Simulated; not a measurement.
Equilibrium volume of MgO by functional

Space group Fm-3m (No. 225). a = 4.270 Å, b = 4.270 Å, c = 4.270 Å, α = 90.00°, β = 90.00°, γ = 90.00°
```csv
atom,site,symmetry,x,y,z
Mg,4a,m-3m,0.0000,0.0000,0.0000
O,4b,m-3m,0.5000,0.0000,0.0000
```

The runs use the primitive cell with vectors (0.000, 2.135, 2.135), (2.135, 0.000, 2.135), (2.135, 2.135, 0.000) Å, to which the k mesh refers.

Structure: COD 9006462, as refined from experiment and not relaxed. It was measured hot, at 1305 K.

All-electron LAPW, scalar-relativistic.

The runs use a Γ-centred 10×10×10 k mesh, Fermi–Dirac smearing of 0.01 eV, basis error target 0.5 meV/atom, no spin polarisation.

With PBE, a Birch–Murnaghan fit over five volumes gives V0 = 9.63 Å³/atom, B0 = 148.9 GPa and B0′ = 4.09. At the listed cell (9.73 Å³/atom) the functionals give these pressures:

```tsv
functional	P (GPa)
PBE	-1.63
LDA	-11.39
PBEsol	-5.70
r²SCAN	-7.13
```

Q: Taking the stiffness at this cell, B = B0 + B0′P = 142.3 GPa, to hold for all functionals, estimate each one's zero-pressure volume for this shape.

A: Murnaghan's form from the cell, V0 = V (1 − B0′P/B)^(−1/B0′), gives LDA 9.08, PBEsol 9.38, r²SCAN 9.30 Å³/atom, against 9.63 for PBE; in length, LDA -1.9 %, PBEsol -0.9 %, r²SCAN -1.1 % from PBE. Each functional's own stiffness differs, by 20 to 30 % at times, and the shifts of volume are uncertain by as much.

Cost: 7 timed runs behind this (inputs of 2 atoms) took 4.9 to 9.1 s of wall time each (median 5.5 s), on one thread (processor not recorded). The program was a development build.
